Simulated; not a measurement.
# LuSb (Fm-3m): notebook

One crystal, LuSb, is run at these levels: PBEsol; tasks: band structure.

All numbers are computed with an electronic-structure code; they aren't measurements. Logs are shortened: lines on timing, memory, paths and dates and some standing lists are left out, and cuts for length are marked.

### Step 1. Starting point

It takes space group Fm-3m (No. 225, cubic). Conventional cell: a = 6.079 Å, b = 6.079 Å, c = 6.079 Å, α = 90.00°, β = 90.00°, γ = 90.00°. Around Lu (site symmetry m-3m) lie 6 Sb at 3.04 Å. Sb (site symmetry m-3m) has 6 Lu at 3.04 Å as nearest neighbours.

The cell is a database's computed one.

### Step 2. Band structure, PBEsol

The input, input.yaml:

```yaml
crystal:
  lattice:
    - [0.0, 3.0393308489, 3.0393308489]
    - [3.0393308489, 0.0, 3.0393308489]
    - [3.0393308489, 3.0393308489, 0.0]
  atoms:
    - { symbol: Lu, position: [0.0, 0.0, 0.0] }
    - { symbol: Sb, position: [0.5, 0.5, 0.5] }
kpoints:
  mp_grid: { grid: [8, 8, 8] }
  band_path:
    path:
      - [0.0, 0.0, 0.0]
      - [0.5, 0.0, 0.5]
      - [0.5, 0.25, 0.75]
      - [0.375, 0.375, 0.75]
      - [0.0, 0.0, 0.0]
      - [0.5, 0.5, 0.5]
      - [0.625, 0.25, 0.625]
      - [0.5, 0.25, 0.75]
    npoints: 6
scf:
  occupations: { method: fermi_dirac, width: 0.05 }
hamiltonian:
  xc: pbesol
  pseudopotentials: { kind: all_electron, datasets: crystal }
output:
  forces: true
  stress: true
  eigenvalues: true
```

Potentials or basis: all-electron PAW datasets made for the crystal.

On the command line:

```bash
$ dft run input.yaml --threads 1 --pin off --max-ram 3072MiB --backend cpu --events-out ev --progress --plain --runs-dir out
```

Output:

```text
Warning: RAYON_NUM_THREADS=1 ignored (pool sized by the plan → 1); use --threads N
hamiltonian.pseudopotentials.datasets: crystal makes datasets for this crystal and solves the spheres of its atoms anew in each pass: cutoff 340.0 eV, the density's 1360.0 eV; for an error of 0.50 meV an atom under PBE, 1.0 meV for the cell; an energy difference from a run of another recipe may be off by several times the error for the cell, under r2SCAN by more, where some 0.1 meV an atom stays at smaller errors; Sb in spheres of 1.376 Å, 15 of its electrons in bands; Lu in spheres of 1.376 Å, 25 of its electrons in bands
Engine: dft, x86_64-unknown-linux-gnu
Pseudopotentials: kind: all_electron
Pseudopotential: Lu, paw, valence charge 25, recommended cutoff 340 eV (normal), crystal/all_electron/pbesol/scalar/gaussian/Lu, Koelling and Harmon's equation, gaussian nucleus
Pseudopotential: Sb, paw, valence charge 15, recommended cutoff 340 eV (normal), crystal/all_electron/pbesol/scalar/gaussian/Sb, Koelling and Harmon's equation, gaussian nucleus
Functional definition: PBEsol
  exchange = pbesol_x
  correlation = pbesol_c
Crystal: 2 atoms, lattice volume = 56.152 Å³
Basis set: ecut = 340 eV, 821 PW (Γ), exchange–correlation on 54×54×54 points (8 copies of the dense FFT grid, shifted against one another)
Bands: 24, of which v1, the nominal top of the filled ones, is band 20 counted from 1 (19 counted from 0)
Symmetry: 48 space group operations
Space group: Fm-3m (ITA 225), of the structure as read, at distance tolerance 3.8e-5 Å
k-points: 29 of 512
Non-local potential: Lu, projectors of the file, l = 0: 2, l = 1: 2, l = 2: 1, l = 3: 2
Non-local potential: Sb, projectors of the file, l = 0: 1, l = 1: 1, l = 2: 2
PAW form: soft (Blöchl's): semilocal exchange-correlation on the pseudo side does not see the compensation charge
PAW one-centre angular grid: Lu, 590 points (default); XC on its mesh's 1827 points in the sphere
PAW one-centre angular grid: Sb, 590 points (default); XC on its mesh's 1863 points in the sphere
Initial density: superposition of atomic densities (neutral atoms: chi_scale 0, normalization atom)
Initial wavefunctions: pseudopotential atomic-orbital guess
Functional: x = pbesol(κ = 0.804, μ = 0.12345679012345678), c = pbesol(β = 0.046)
iter 1 solved again at ethr=2.39e-3 eV; its pass at ethr=1.00e-1 eV (dr2=9.57e-1 eV) is discarded
SCF iter   1: F=—  HF=-572416.228343 eV  |F-HF|=—  |Δ(HF+E_count)|=         —  Δρ=3.07e-2  dr2=8.82e-1  ethr=2.39e-3  ⟨swp⟩=3.8  Hψ=3338  notcnv=0
preconditioner: auto → none  [insulator: Δε(μ)=0.469 eV  Ē_g=17.198 eV  σ=0.050 eV  W_gap=0.61  n_scr=14 (ndim 8)  ℏωp=30.5 eV  f_vac=0.000  D(μ)=0.36/eV (n_scr^D=0)  ε∞_Penn≈4.2]
iter 2 solved again at ethr=1.44e-4 eV; its pass at ethr=2.21e-3 eV (dr2=5.75e-2 eV) is discarded
SCF iter   2: F=—  HF=-572416.000797 eV  |F-HF|=—  |Δ(HF+E_count)|=   2.28e-1  Δρ=1.20e-2  dr2=6.91e-2  ethr=1.44e-4  ⟨swp⟩=3.7  Hψ=3403  notcnv=0  defer=3
eigensolver tolerance schedule calibrated: the retry pair's looser diagonalisation under-reported the residual by θ = 0.17 (0.14/decade); ethr = c·dr2/N_el runs at the constant in force after the calibration composes with the one it found (an armed cap, an earlier calibration), c = 5.0e-2
SCF iter   3: F=—  HF=-572415.987277 eV  |F-HF|=—  |Δ(HF+E_count)|=   1.35e-2  Δρ=5.47e-3  dr2=1.40e-2  ethr=8.65e-5  ⟨swp⟩=3.2  Hψ=2059  notcnv=0
SCF iter   4: F=—  HF=-572415.984651 eV  |F-HF|=—  |Δ(HF+E_count)|=   2.63e-3  Δρ=2.07e-3  dr2=1.67e-3  ethr=1.76e-5  ⟨swp⟩=3.1  Hψ=1864  notcnv=0  defer=1
SCF iter   5: F=—  HF=-572415.986505 eV  |F-HF|=—  |Δ(HF+E_count)|=   1.85e-3  Δρ=3.55e-4  dr2=4.46e-5  ethr=2.09e-6  ⟨swp⟩=3.1  Hψ=1722  notcnv=0  defer=1
SCF iter   6: F=—  HF=-572415.986535 eV  |F-HF|=—  |Δ(HF+E_count)|=   2.99e-5  Δρ=1.59e-4  dr2=8.02e-6  ethr=5.59e-8  ⟨swp⟩=3.3  Hψ=1632  notcnv=0
SCF iter   7: F=—  HF=-572415.986537 eV  |F-HF|=—  |Δ(HF+E_count)|=   2.47e-6  Δρ=1.86e-5  dr2=1.41e-7  ethr=1.00e-8  ⟨swp⟩=3.2  Hψ=1875  notcnv=0
SCF iter   8: F=—  HF=-572415.986462 eV  |F-HF|=—  |Δ(HF+E_count)|=   7.51e-5  Δρ=8.46e-6  dr2=3.50e-8  ethr=1.77e-10  ⟨swp⟩=3.8  Hψ=1574  notcnv=0
SCF iter   9: F=-572415.986462 eV  HF=-572415.986462 eV  |F-HF|=2.33e-9  |Δ(HF+E_count)|=   3.26e-9  Δρ=3.43e-7  dr2=2.36e-11  ethr=4.38e-11  ⟨swp⟩=3.3  Hψ=1871  notcnv=0
SCF 1 converged in 9 iterations: F = -572415.986462 eV  dr2 = 2.36e-11
  Residual-converged pass: ⟨swp⟩=3.6  Hψ=1054  notcnv=0  max |occ|·‖R‖ = 5.2e-6 eV (tolerance 5.3e-6 eV)  dr2=2.07e-11  dr2_onsite=5.56e-9  max |Δocc| = 5.4e-10
NSCF: frozen V_eff on 43 k-points
SCF converged after 9 iterations
Free energy (F): -572415.986462 eV
Harris-Foulkes:  -572415.986462 eV  (|F-HF|=2.33e-9)
Internal energy: -572415.983081 eV  (E = F + TS)
E sigma→0 (E₀):  -572415.984772 eV
Entropy (-TS):   -0.003381 eV (-1.690 meV/atom)
Past the cutoff: the bands carry plane waves up to 1.75 times it, of which those up to 1.5 times it add -0.000579 eV an atom, each by itself; the spheres take 0.000246 eV an atom off the energy for waves past 1.75 times it
By the cutoff:   a pressure is off by up to 0.006 GPa (1.2 times the spheres' own share and the shells' term, over an atom's volume, and 0.004 GPa: a bound that held against runs at twice the plane waves)
Past the cutoffs: a stress includes 0.0026 GPa for waves and charges beyond them, in addition to the slope of what the spheres take
In the spheres:  the bands' charges fall short by 7.2e-7 e at most (sound up to 1e-3)
Fermi energy:    14.310768 eV
--- Per-component energies (eV) ---
  E_band       = -90.718730
  E_kinetic    = 343.242020
  E_local      = -5772.086352  (includes V_loc(G=0)·N_el)
  E_nonlocal   = -1595.562722
  E_hartree    = 2821.734099
  E_xc         = -153.137318
  E_vxc        = -195.858136  (∫ρ·V_xc dr)
  E_paw        = -581231.049708  (= ΣΔE_a)
  E_vpaw       = -17268.770828  (= ΣTr[D̂ρ^β])
  E_ewald      = -5583.972176
  E_smearing   = -0.003381  (= −TS)
  E_closure    = 18754.849075  (closes the sum)
  Σ components = -572415.986462   (vs F -572415.986462, Δ=0.00e0)
  The terms above E_closure are by the made datasets' own strengths, without shells solved beside the bands.
--- Forces (eV/Å), atoms counted from 1 ---
  atom   1  Lu    -0.00000000     0.00000000     0.00000000
  atom   2  Sb     0.00000000    -0.00000000    -0.00000000
  max |Σ_I F_I| component: 3.23e-29 eV/Å
--- Stress (GPa, compression-positive) ---
       -2.481654      -0.000000      -0.000000
       -0.000000      -2.481654       0.000000
        0.000000      -0.000000      -2.481654
  P = ⅓ Tr σ = -2.4817 GPa (-24.817 kbar)
--- Band table (eV; the first three rows and the last of 29) ---
  k-point 0: bands = ["-42.2533", "-13.7305", "-13.7305", "-13.6951", "-13.6951", "-13.6951", "-12.9065", "-12.9065", "-12.9065", "3.8979", "8.9548", "8.9548", "8.9548", "8.9670", "8.9958", "8.9958", "8.9958", "15.1425", "15.1425", "15.1425", "15.5058", "15.5058"]
  k-point 1: bands = ["-42.2531", "-13.7401", "-13.7401", "-13.6959", "-13.6947", "-13.6947", "-12.9143", "-12.8962", "-12.8962", "4.0782", "8.9534", "8.9594", "8.9594", "8.9688", "8.9932", "8.9932", "8.9960", "13.5528", "14.2202", "14.2202", "15.7978", "15.7978"]
  k-point 2: bands = ["-42.2527", "-13.7627", "-13.7627", "-13.6979", "-13.6934", "-13.6934", "-12.9329", "-12.8723", "-12.8723", "4.5801", "8.9520", "8.9713", "8.9713", "8.9733", "8.9873", "8.9873", "8.9963", "11.6634", "13.2793", "13.2793", "16.1395", "16.3365"]
  k-point 28: bands = ["-42.2518", "-13.7715", "-13.7295", "-13.6946", "-13.6946", "-13.6880", "-12.9402", "-12.9402", "-12.8798", "5.6322", "8.9674", "8.9756", "8.9756", "8.9851", "8.9851", "8.9851", "9.0032", "11.5575", "11.5575", "11.6170", "16.6081", "16.8378"]
```

Run time: 19 s. Hardware: 1 thread of AMD EPYC 7R43 (Zen 3), shared host; peak memory 0.56 GiB.

Results:

- Free energy: -572415.9865 eV
- Pressure: -2.5 GPa
- Band gap along the path: none (metal or under the smearing width)

Levels at the corners of the path, in eV from the Fermi level:
```
point  band 17  band 18  band 19  band 20  band 21  band 22  band 23  band 24
    Γ    -5.31     0.83     0.83     0.83     1.20     1.20     1.20     1.93
    X    -5.32    -3.33    -0.91    -0.91    -0.50     1.58     2.87     4.01
    W    -5.31    -2.75    -2.75    -2.69     2.30     2.53     2.53     4.01
    K    -5.31    -3.17    -3.06    -1.43     0.86     3.20     3.50     3.96
    Γ    -5.31     0.83     0.83     0.83     1.20     1.20     1.20     1.93
    L    -5.30    -4.89    -1.83    -1.83     3.10     3.23     3.23     3.34
    U    -5.31    -3.17    -3.06    -1.43     0.86     3.20     3.50     3.96
    W    -5.31    -2.75    -2.75    -2.69     2.30     2.53     2.53     4.01
```

Caveat: spin-orbit coupling is left out, which moves the levels of the heavy elements.

### Step 3. Band structure, PBEsol

Changes to input.yaml since step 2:

```diff
@@ -25,3 +25,6 @@
   xc: pbesol
-  pseudopotentials: { kind: all_electron, datasets: crystal }
+  pseudopotentials:
+    kind: all_electron
+    lapw: { basis_error: 0.001 }
+    dirac_shells: { Lu: ["4p", "3d"], Sb: ["3p", "3d"] }
 output:
```

Potentials or basis: all-electron LAPW, inner shells corrected to Dirac's equation.

On the command line:

```bash
$ dft run input.yaml --threads 1 --pin off --max-ram 3072MiB --backend cpu --events-out ev --progress --plain --runs-dir out
```

Run time: 15 s. Hardware: 1 thread of AMD EPYC 7R43 (Zen 3), shared host; peak memory 0.37 GiB.

Results (log left out):

* Free energy: -572949.5988 eV
* Pressure: -2.5 GPa
* Band gap along the path: none (metal or under the smearing width)

Levels at the corners of the path, in eV from the Fermi level:
```
point  band 27  band 28  band 29  band 30  band 31  band 32
    Γ     0.83     0.83     0.83     1.19     1.19     1.19
    X    -3.33    -0.90    -0.90    -0.50     1.58     2.87
    W    -2.75    -2.75    -2.69     2.30     2.53     2.53
    K    -3.17    -3.06    -1.43     0.86     3.20     3.50
    Γ     0.83     0.83     0.83     1.19     1.19     1.19
    L    -4.89    -1.83    -1.83     3.10     3.23     3.23
    U    -3.17    -3.06    -1.43     0.86     3.20     3.50
    W    -2.75    -2.75    -2.69     2.30     2.53     2.53
```

Caveat: spin-orbit coupling is left out, which moves the levels of the heavy elements.
